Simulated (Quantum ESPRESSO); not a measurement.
# Bi2O3 (P-3m1) in Quantum ESPRESSO: band structure with r2SCAN

Aim: the band structure of Bi2O3 with r2SCAN.

Everything below comes from runs of Quantum ESPRESSO 7.5. Logs are shortened: lines on timing, memory, paths and dates and some standing lists are left out, and cuts for length are marked.

## 1. The crystal as given

The structure is trigonal, space group P-3m1 (No. 164). Conventional cell: a = 3.854 Å, b = 3.854 Å, c = 5.927 Å, α = 90.00°, β = 90.00°, γ = 120.00°. Around Bi (site symmetry 3m) lie 4 O at 2.30 to 2.34 Å. Around O (site symmetry -3m) lie 6 Bi at 2.65 Å. O (site symmetry 3m) has 4 Bi at 2.30 to 2.34 Å as nearest neighbours.

Measurements of this composition are mostly on another form, of space group No. 14.

## 2. Band structure, r2SCAN

pw.in

```
&CONTROL
  calculation = 'scf'
  prefix = 'pwscf'
  outdir = './tmp'
  pseudo_dir = './pseudo'
  tprnfor = .true.
  tstress = .true.
  disk_io = 'low'
/
&SYSTEM
  ibrav = 0
  celldm(1) = 8
  nat = 5
  ntyp = 2
  ecutwfc = 88
  nbnd = 33
  input_dft = 'r2scan'
  occupations = 'smearing'
  smearing = 'fd'
  degauss = 0.00367493
  nosym = .true.
/
&ELECTRONS
  conv_thr = 1d-08
  electron_maxstep = 120
  mixing_beta = 0.5
/
ATOMIC_SPECIES
Bi   208.9804 Bi_ONCV_PBE-1.2.upf
O     15.9990 O_ONCV_PBE-1.2.upf
CELL_PARAMETERS alat
  0.9102629251136   0.0000000000000   0.0000000000000
 -0.4551314625568   0.7883108172793   0.0000000000000
  0.0000000000000   0.0000000000000   1.4001122261306
ATOMIC_POSITIONS crystal
Bi     0.3333333333    0.6666666667    0.2435176500
Bi     0.6666666667    0.3333333333    0.7564823500
O      0.0000000000    0.0000000000    0.0000000000
O      0.3333333333    0.6666666667    0.6315187100
O      0.6666666667    0.3333333333    0.3684812900
K_POINTS automatic
6 6 4 0 0 0
```

bands.in

```
&CONTROL
  calculation = 'bands'
  prefix = 'pwscf'
  outdir = './tmp'
  pseudo_dir = './pseudo'
  disk_io = 'low'
  verbosity = 'high'
/
&SYSTEM
  ibrav = 0
  celldm(1) = 8
  nat = 5
  ntyp = 2
  ecutwfc = 88
  nbnd = 33
  input_dft = 'r2scan'
  occupations = 'smearing'
  smearing = 'fd'
  degauss = 0.00367493
  nosym = .true.
/
&ELECTRONS
  conv_thr = 1d-08
  electron_maxstep = 120
  mixing_beta = 0.5
  diago_full_acc = .true.
  startingwfc = 'random'
/
ATOMIC_SPECIES
Bi   208.9804 Bi_ONCV_PBE-1.2.upf
O     15.9990 O_ONCV_PBE-1.2.upf
CELL_PARAMETERS alat
  0.9102629251136   0.0000000000000   0.0000000000000
 -0.4551314625568   0.7883108172793   0.0000000000000
  0.0000000000000   0.0000000000000   1.4001122261306
ATOMIC_POSITIONS crystal
Bi     0.3333333333    0.6666666667    0.2435176500
Bi     0.6666666667    0.3333333333    0.7564823500
O      0.0000000000    0.0000000000    0.0000000000
O      0.3333333333    0.6666666667    0.6315187100
O      0.6666666667    0.3333333333    0.3684812900
K_POINTS crystal
60
 0.0000000000  0.0000000000  0.0000000000 1
 0.0714285714  0.0000000000  0.0000000000 1
 0.1428571429  0.0000000000  0.0000000000 1
 0.2142857143  0.0000000000  0.0000000000 1
 0.2857142857  0.0000000000  0.0000000000 1
 0.3571428571  0.0000000000  0.0000000000 1
 0.4285714286  0.0000000000  0.0000000000 1
 0.5000000000  0.0000000000  0.0000000000 1
 0.4583333333  0.0833333333  0.0000000000 1
 0.4166666667  0.1666666667  0.0000000000 1
 0.3750000000  0.2500000000  0.0000000000 1
 0.3333333333  0.3333333333  0.0000000000 1
 0.2962962963  0.2962962963  0.0000000000 1
 0.2592592593  0.2592592593  0.0000000000 1
 0.2222222222  0.2222222222  0.0000000000 1
 0.1851851852  0.1851851852  0.0000000000 1
 0.1481481481  0.1481481481  0.0000000000 1
 0.1111111111  0.1111111111  0.0000000000 1
 0.0740740741  0.0740740741  0.0000000000 1
 0.0370370370  0.0370370370  0.0000000000 1
 0.0000000000  0.0000000000  0.0000000000 1
 0.0000000000  0.0000000000  0.1250000000 1
 0.0000000000  0.0000000000  0.2500000000 1
 0.0000000000  0.0000000000  0.3750000000 1
 0.0000000000  0.0000000000  0.5000000000 1
 0.0625000000  0.0000000000  0.5000000000 1
 0.1250000000  0.0000000000  0.5000000000 1
 0.1875000000  0.0000000000  0.5000000000 1
 0.2500000000  0.0000000000  0.5000000000 1
 0.3125000000  0.0000000000  0.5000000000 1
 0.3750000000  0.0000000000  0.5000000000 1
 0.4375000000  0.0000000000  0.5000000000 1
 0.5000000000  0.0000000000  0.5000000000 1
 0.4666666667  0.0666666667  0.5000000000 1
 0.4333333333  0.1333333333  0.5000000000 1
 0.4000000000  0.2000000000  0.5000000000 1
 0.3666666667  0.2666666667  0.5000000000 1
 0.3333333333  0.3333333333  0.5000000000 1
 0.3030303030  0.3030303030  0.5000000000 1
 0.2727272727  0.2727272727  0.5000000000 1
 0.2424242424  0.2424242424  0.5000000000 1
 0.2121212121  0.2121212121  0.5000000000 1
 0.1818181818  0.1818181818  0.5000000000 1
 0.1515151515  0.1515151515  0.5000000000 1
 0.1212121212  0.1212121212  0.5000000000 1
 0.0909090909  0.0909090909  0.5000000000 1
 0.0606060606  0.0606060606  0.5000000000 1
 0.0303030303  0.0303030303  0.5000000000 1
 0.0000000000  0.0000000000  0.5000000000 1
 0.5000000000  0.0000000000  0.5000000000 1
 0.5000000000  0.0000000000  0.4000000000 1
 0.5000000000  0.0000000000  0.3000000000 1
 0.5000000000  0.0000000000  0.2000000000 1
 0.5000000000  0.0000000000  0.1000000000 1
 0.5000000000  0.0000000000  0.0000000000 1
 0.3333333333  0.3333333333  0.0000000000 1
 0.3333333333  0.3333333333  0.1250000000 1
 0.3333333333  0.3333333333  0.2500000000 1
 0.3333333333  0.3333333333  0.3750000000 1
 0.3333333333  0.3333333333  0.5000000000 1
```

Potentials or basis: SG15 PBE 1.2.

Launch:

```sh
$ OMP_NUM_THREADS=1 mpirun -n 2 pw.x -nk 2 -in pw.in > pw.out
$ OMP_NUM_THREADS=1 mpirun -n 2 pw.x -nk 2 -in bands.in > bands.out
```

pw.out:

```text
This program is part of the open-source Quantum ESPRESSO suite
     for quantum simulation of materials; please cite
         "P. Giannozzi et al., J. Phys.:Condens. Matter 21 395502 (2009);
         "P. Giannozzi et al., J. Phys.:Condens. Matter 29 465901 (2017);
         "P. Giannozzi et al., J. Chem. Phys. 152 154105 (2020);
     in publications or presentations arising from this work. More details at

     IMPORTANT: XC functional enforced from input :
     Exchange-correlation= R2SCAN
                           (   0   0   0   0   0 497 498)
     Any further DFT definition will be discarded
     Please, verify this is what you really want

     K-points division:     npool     =       2
     Subspace diagonalization in iterative solution of the eigenvalue problem:
     a serial algorithm will be used

     G-vector sticks info
     --------------------
     sticks:   dense  smooth     PW     G-vecs:    dense   smooth      PW
     Sum        1285    1285    379                57511    57511    9439

     Using Slab Decomposition

     bravais-lattice index     =            0
     lattice parameter (alat)  =       8.0000  a.u.
     unit-cell volume          =     514.3955 (a.u.)^3
     number of atoms/cell      =            5
     number of atomic types    =            2
     number of electrons       =        48.00
     number of Kohn-Sham states=           33
     kinetic-energy cutoff     =      88.0000  Ry
     charge density cutoff     =     352.0000  Ry
     scf convergence threshold =      1.0E-08
     mixing beta               =       0.5000
     number of iterations used =            8  plain     mixing
     Exchange-correlation= R2SCAN
                           (   0   0   0   0   0 497 498)

     celldm(1)=   8.000000  celldm(2)=   0.000000  celldm(3)=   0.000000
     celldm(4)=   0.000000  celldm(5)=   0.000000  celldm(6)=   0.000000

     crystal axes: (cart. coord. in units of alat)
               a(1) = (   0.910263   0.000000   0.000000 )
               a(2) = (  -0.455131   0.788311   0.000000 )
               a(3) = (   0.000000   0.000000   1.400112 )

     reciprocal axes: (cart. coord. in units 2 pi/alat)
               b(1) = (  1.098584  0.634268 -0.000000 )
               b(2) = (  0.000000  1.268535  0.000000 )
               b(3) = (  0.000000 -0.000000  0.714228 )

     PseudoPot. # 1 for Bi read from file:
     Bi_ONCV_PBE-1.2.upf
     Pseudo is Norm-conserving, Zval = 15.0
     Generated using ONCVPSP code by D. R. Hamann
     Using radial grid of  602 points,  8 beta functions with:
                l(1) =   0
                l(2) =   0
                l(3) =   1
                l(4) =   1
                l(5) =   2
                l(6) =   2
                l(7) =   3
                l(8) =   3

     PseudoPot. # 2 for O  read from file:
     O_ONCV_PBE-1.2.upf
     Pseudo is Norm-conserving, Zval =  6.0
     Generated using ONCVPSP code by D. R. Hamann
     Using radial grid of  602 points,  4 beta functions with:
                l(1) =   0
                l(2) =   0
                l(3) =   1
                l(4) =   1

     atomic species   valence    mass     pseudopotential
     Bi               15.00   208.98040     Bi( 1.00)
     O                 6.00    15.99900     O ( 1.00)

     No symmetry found

   Cartesian axes

     site n.     atom                  positions (alat units)
         1        Bi     tau(   1) = (  -0.0000000   0.5255405   0.3409520  )
         2        Bi     tau(   2) = (   0.4551315   0.2627703   1.0591602  )
         3        O      tau(   3) = (   0.0000000   0.0000000   0.0000000  )
         4        O      tau(   4) = (  -0.0000000   0.5255405   0.8841971  )
         5        O      tau(   5) = (   0.4551315   0.2627703   0.5159152  )

     number of k points=    76  Fermi-Dirac smearing, width (Ry)=  0.0037
                       cart. coord. in units 2pi/alat
        k(    1) = (   0.0000000   0.0000000   0.0000000), wk =   0.0138889
        k(    2) = (   0.0000000   0.0000000   0.1785571), wk =   0.0277778
        k(    3) = (   0.0000000   0.0000000  -0.3571142), wk =   0.0138889
        k(    4) = (   0.0000000   0.2114225   0.0000000), wk =   0.0277778
        k(    5) = (   0.0000000   0.2114225   0.1785571), wk =   0.0277778
        k(    6) = (   0.0000000   0.2114225  -0.3571142), wk =   0.0277778
[... 68 lines left out ...]
        k(   75) = (  -0.5492918  -0.9514014   0.1785571), wk =   0.0277778
        k(   76) = (  -0.5492918  -0.9514014  -0.3571142), wk =   0.0138889

     Dense  grid:    57511 G-vectors     FFT dimensions: (  45,  45,  72)

     WARNING: libxc functional with ID  497 depends
      on external parameters: check the user_guide of
      QE if you need to modify them or to check their
      default values.

     WARNING: libxc functional with ID  498 depends
      on external parameters: check the user_guide of
      QE if you need to modify them or to check their
      default values.

     Initial potential from superposition of free atoms

     starting charge      47.8447, renormalised to      48.0000
     Starting wfcs are random

     Self-consistent Calculation

     iteration #  1     ecut=    88.00 Ry     beta= 0.50
     Davidson diagonalization with overlap
     ethr =  1.00E-02,  avg # of iterations =  9.6

     total energy              =    -365.62124609 Ry
     estimated scf accuracy    <      74.36282679 Ry
[... 85 lines left out ...]
     iteration # 14     ecut=    88.00 Ry     beta= 0.50
     Davidson diagonalization with overlap
     ethr =  2.47E-11,  avg # of iterations =  1.0

     End of self-consistent calculation

          k = 0.0000 0.0000 0.0000 (  7137 PWs)   bands (ev):

   -11.0427 -10.8069 -10.7773 -10.7773 -10.7718 -10.7718 -10.7634 -10.7634
   -10.6907 -10.6907  -8.8535  -6.7422  -6.3197   1.1159   2.9054   6.9101
     7.5218   7.5218   8.8678   8.8678   9.4049   9.4049   9.4627  11.0504
    14.1086  16.0382  16.0382  16.4201  16.4201  17.2444  20.8596  23.3248
    23.4481
[... 499 lines left out ...]
   -11.1163 -11.0255 -10.8097 -10.7819 -10.7686 -10.7536 -10.7112 -10.6961
   -10.6960 -10.6852  -7.5412  -6.9248  -5.9560   0.2861   1.2289   6.0030
     6.4041   7.5487   7.9908   8.4328   9.4619   9.7686   9.8982  11.2350
    13.7894  16.3244  16.6075  17.1804  17.4761  18.0782  20.5296  22.5129
    25.4398

          k =-0.5493-0.3171-0.3571 (  7184 PWs)   bands (ev):

   -11.0867 -11.0563 -10.8173 -10.7828 -10.7497 -10.7384 -10.7199 -10.6993
   -10.6951 -10.6918  -7.5598  -6.8740  -6.0050   0.0726   1.3761   6.4400
     6.6554   7.5724   7.7012   7.9340   9.9164  10.0256  10.0402  10.9939
    12.9185  16.1671  16.6017  17.3586  17.4035  17.9086  21.2380  22.3409
    25.7271
[... 11 lines left out ...]
   -11.0978 -11.0054 -10.8150 -10.7909 -10.7672 -10.7481 -10.7163 -10.7146
   -10.7049 -10.6930  -7.5343  -6.9142  -5.9615   0.3115   1.2328   5.9188
     6.2575   7.5645   7.9227   8.5212   9.2704   9.8225  10.3062  11.1670
    14.6478  15.4103  16.6278  17.0847  17.6497  17.7565  20.7004  22.6023
    25.0321

          k =-0.5493-0.1057-0.3571 (  7158 PWs)   bands (ev):

   -11.0820 -11.0192 -10.8048 -10.7763 -10.7699 -10.7440 -10.7382 -10.7205
   -10.6991 -10.6928  -7.5370  -6.8974  -5.9920   0.2125   1.2193   5.8076
     7.2029   7.6189   7.7548   8.4849   9.0131   9.8953  10.2479  10.9794
    14.0315  15.6855  16.5176  16.7411  17.4688  18.0467  21.1490  22.7932
    24.2187

          k =-0.5493-0.1057-0.1786 (  7170 PWs)   bands (ev):

   -11.0821 -11.0284 -10.8113 -10.7962 -10.7595 -10.7391 -10.7293 -10.7123
   -10.7022 -10.6912  -7.5744  -6.8445  -5.9961   0.4458   1.0734   5.8322
     6.4974   7.2066   8.0958   8.4885   9.5750   9.9367  10.1474  11.0425
    14.2919  16.0295  16.4743  16.8649  17.4332  18.0452  20.4082  23.3655
    23.7959

          k =-0.5493 0.1057 0.0000 (  7185 PWs)   bands (ev):

   -11.0991 -11.0132 -10.8358 -10.7789 -10.7539 -10.7420 -10.7369 -10.7166
   -10.7009 -10.6807  -7.5720  -6.8621  -5.9646   0.6091   1.0231   5.7692
     6.1284   7.2262   7.5631   8.9195   9.7068   9.8761  10.1576  11.2225
    14.8419  15.7370  16.9812  17.2446  17.4563  17.5558  20.0702  23.0344
    24.3875

          k =-0.5493 0.1057 0.1786 (  7170 PWs)   bands (ev):

   -11.0821 -11.0284 -10.8113 -10.7962 -10.7595 -10.7391 -10.7293 -10.7123
   -10.7022 -10.6912  -7.5744  -6.8445  -5.9961   0.4458   1.0734   5.8322
     6.4974   7.2066   8.0958   8.4885   9.5750   9.9367  10.1474  11.0425
    14.2919  16.0295  16.4743  16.8649  17.4332  18.0452  20.4082  23.3655
    23.7959

          k =-0.5493 0.1057-0.3571 (  7158 PWs)   bands (ev):

   -11.0820 -11.0192 -10.8048 -10.7763 -10.7699 -10.7440 -10.7382 -10.7205
   -10.6991 -10.6928  -7.5370  -6.8974  -5.9920   0.2125   1.2193   5.8076
     7.2029   7.6189   7.7548   8.4849   9.0131   9.8953  10.2479  10.9794
    14.0315  15.6855  16.5176  16.7411  17.4688  18.0467  21.1490  22.7932
    24.2187

          k =-0.5493 0.1057-0.1786 (  7170 PWs)   bands (ev):

   -11.0978 -11.0054 -10.8150 -10.7909 -10.7672 -10.7481 -10.7163 -10.7146
   -10.7049 -10.6930  -7.5343  -6.9142  -5.9615   0.3115   1.2328   5.9188
     6.2575   7.5645   7.9227   8.5212   9.2704   9.8225  10.3062  11.1670
    14.6478  15.4103  16.6278  17.0847  17.6497  17.7565  20.7004  22.6023
    25.0321
[... 11 lines left out ...]
   -11.1163 -11.0255 -10.8097 -10.7819 -10.7686 -10.7536 -10.7112 -10.6961
   -10.6960 -10.6852  -7.5412  -6.9248  -5.9560   0.2861   1.2289   6.0030
     6.4041   7.5487   7.9908   8.4328   9.4619   9.7686   9.8982  11.2350
    13.7894  16.3244  16.6075  17.1804  17.4761  18.0782  20.5296  22.5129
    25.4398

          k =-0.5493-0.9514-0.3571 (  7184 PWs)   bands (ev):

   -11.0867 -11.0563 -10.8173 -10.7828 -10.7497 -10.7384 -10.7199 -10.6993
   -10.6951 -10.6918  -7.5598  -6.8740  -6.0050   0.0726   1.3761   6.4400
     6.6554   7.5724   7.7012   7.9340   9.9164  10.0256  10.0402  10.9939
    12.9185  16.1671  16.6017  17.3586  17.4035  17.9086  21.2380  22.3409
    25.7270

     the Fermi energy is    12.1949 ev

!    total energy              =    -366.26815119 Ry
     estimated scf accuracy    <          2.7E-09 Ry
     smearing contrib. (-TS)   =      -0.00000000 Ry
     internal energy E=F+TS    =    -366.26815118 Ry

     The total energy is F=E-TS. E is the sum of the following terms:
     one-electron contribution =     -77.50641767 Ry
     hartree contribution      =      70.30083435 Ry
     xc contribution           =     -51.30535850 Ry
     ewald contribution        =    -307.75720936 Ry

     convergence has been achieved in  14 iterations

     Forces acting on atoms (cartesian axes, Ry/au):

     atom    1 type  1   force =     0.00000034    0.00000002    0.00262600
     atom    2 type  1   force =    -0.00000023   -0.00000001   -0.00262609
     atom    3 type  2   force =    -0.00000005    0.00000017   -0.00000022
     atom    4 type  2   force =    -0.00000009    0.00000002    0.00176689
     atom    5 type  2   force =     0.00000005   -0.00000019   -0.00176658

     Total force =     0.004476     Total SCF correction =     0.000025

     Computing stress (Cartesian axis) and pressure

          total   stress  (Ry/bohr**3)                   (kbar)     P=       -4.05
  -0.00003582  -0.00000000  -0.00000000           -5.27       -0.00       -0.00
  -0.00000000  -0.00003582   0.00000000           -0.00       -5.27        0.00
  -0.00000000   0.00000000  -0.00001087           -0.00        0.00       -1.60

=------------------------------------------------------------------------------=
   JOB DONE.
=------------------------------------------------------------------------------=
```

It took 16 min on 2 MPI ranks of Intel Xeon Platinum 8375C at 2.90GHz (Ice Lake), shared host; peak memory 0.54 GiB.

Results:

* Free energy: -4983.3321 eV
* Pressure: -0.4 GPa
* Largest force: 0.068 eV/Å
* Band gap on the k mesh: 1.45 eV, indirect (least direct gap 1.92 eV)
* Band gap along the path: 1.45 eV, indirect (least direct gap 1.92 eV)

Forces on the atoms (eV/Å):
```
Bi   0.000  0.000  0.068
Bi   0.000  0.000 -0.068
O    0.000  0.000  0.000
O    0.000  0.000  0.045
O    0.000  0.000 -0.045
```

Stress tensor (GPa, compression positive):
```
-0.53  0.00  0.00
 0.00 -0.53  0.00
 0.00  0.00 -0.16
```

Levels at the corners of the path, in eV from the valence-band top:
| point | band 21 | band 22 | band 23 | band 24 | band 25 | band 26 | band 27 | band 28 |
| --- | --- | --- | --- | --- | --- | --- | --- | --- |
| Γ | -2.06 | -2.06 | -2.01 | -0.42 | 2.64 | 4.57 | 4.57 | 4.95 |
| M | -2.52 | -1.91 | -1.62 | 0.00 | 3.25 | 4.58 | 5.55 | 5.65 |
| K | -1.84 | -1.24 | -0.72 | -0.72 | 4.38 | 4.51 | 4.51 | 5.81 |
| Γ | -2.06 | -2.06 | -2.01 | -0.42 | 2.64 | 4.57 | 4.57 | 4.95 |
| A | -2.01 | -2.01 | -1.54 | -0.72 | 1.69 | 3.41 | 3.41 | 4.92 |
| L | -1.55 | -1.44 | -1.43 | -0.47 | 1.45 | 4.70 | 5.13 | 5.89 |
| H | -3.13 | -1.74 | -0.73 | -0.73 | 4.10 | 4.17 | 4.17 | 5.87 |
| A | -2.01 | -2.01 | -1.54 | -0.72 | 1.69 | 3.41 | 3.41 | 4.92 |
| L | -1.55 | -1.44 | -1.43 | -0.47 | 1.45 | 4.70 | 5.13 | 5.89 |
| M | -2.52 | -1.91 | -1.62 | 0.00 | 3.25 | 4.58 | 5.55 | 5.65 |
| K | -1.84 | -1.24 | -0.72 | -0.72 | 4.38 | 4.51 | 4.51 | 5.81 |
| H | -3.13 | -1.74 | -0.73 | -0.73 | 4.10 | 4.17 | 4.17 | 5.87 |

Caveat: the potentials were made for another functional, which shifts forces and pressure; spin-orbit coupling is left out, which as a rule narrows the gap of such compounds by several tenths of an eV. r2SCAN opens gaps a little over a GGA but as a rule still falls short of measured ones.
